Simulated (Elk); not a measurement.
# Momentum density of ZnPt (P4/mmm)

```
Zn Pt
1.0
     2.86400    0.00000    0.00000
     0.00000    2.86400    0.00000
     0.00000    0.00000    3.51000
Zn Pt
1 1
Direct
  0.50000 0.50000 0.50000
  0.00000 0.00000 0.00000
```

Unless marked otherwise, the numbers come from PBEsol, all-electron APW+lo in Elk 11.2.3 with local patches, scalar-relativistic. k mesh 10×10×8, Fermi-Dirac smearing of 0.027 eV, RKmax 7.5. Cell and positions are as listed in the database, not relaxed.

The momentum density of the 48 electrons in bands (cores left out) is summed up to 8 bohr⁻¹ and integrated over planes: J(p) = ∬ ρ(p) d²p⊥, in electrons a cell per bohr⁻¹, impulse approximation, no correlation correction.

**Question.** What are the directional profiles (Cartesian directions)?

**Answer.** 

```json
{"p (bohr⁻¹)": "0.00", "J[x]": "10.070", "J[z]": "10.150"}
{"p (bohr⁻¹)": "0.25", "J[x]": "9.913", "J[z]": "9.928"}
{"p (bohr⁻¹)": "0.50", "J[x]": "9.058", "J[z]": "9.210"}
{"p (bohr⁻¹)": "0.75", "J[x]": "7.920", "J[z]": "7.901"}
{"p (bohr⁻¹)": "1.00", "J[x]": "7.104", "J[z]": "6.983"}
{"p (bohr⁻¹)": "1.25", "J[x]": "6.202", "J[z]": "6.008"}
{"p (bohr⁻¹)": "1.50", "J[x]": "5.165", "J[z]": "5.116"}
{"p (bohr⁻¹)": "1.75", "J[x]": "4.051", "J[z]": "4.265"}
{"p (bohr⁻¹)": "2.00", "J[x]": "3.493", "J[z]": "3.594"}
{"p (bohr⁻¹)": "2.25", "J[x]": "3.010", "J[z]": "2.991"}
{"p (bohr⁻¹)": "2.50", "J[x]": "2.522", "J[z]": "2.459"}
{"p (bohr⁻¹)": "2.75", "J[x]": "2.103", "J[z]": "2.071"}
{"p (bohr⁻¹)": "3.00", "J[x]": "1.745", "J[z]": "1.772"}
{"p (bohr⁻¹)": "3.25", "J[x]": "1.519", "J[z]": "1.536"}
{"p (bohr⁻¹)": "3.50", "J[x]": "1.337", "J[z]": "1.333"}
{"p (bohr⁻¹)": "3.75", "J[x]": "1.177", "J[z]": "1.175"}
{"p (bohr⁻¹)": "4.00", "J[x]": "1.039", "J[z]": "1.040"}
```

**Question.** How many electrons have |p| along the first direction under 4 bohr⁻¹?

**Answer.** Twice the area under J[x] is 35.94 (the cutoff trims the planes, and the coarse grid in p adds an error of a per cent or so) of 48; the rest lies at higher momentum, in the tails that orthogonality to the cores and any tightly bound shells give, or beyond the cutoff.

Known limits: no spin-orbit coupling on heavy atoms; this read-out of Elk was held against a second program or published values on a few crystals only; momentum cutoff trims the tails of tight shells; anisotropy of a metal carries mesh noise.

The Elk run behind this (2 atoms in its input, one SCF iteration) took 1.7 min (wall time) on one thread of Arm Neoverse V2. Launch command: `OMP_NUM_THREADS=1 elk`. The host was shared, so the time is rough.
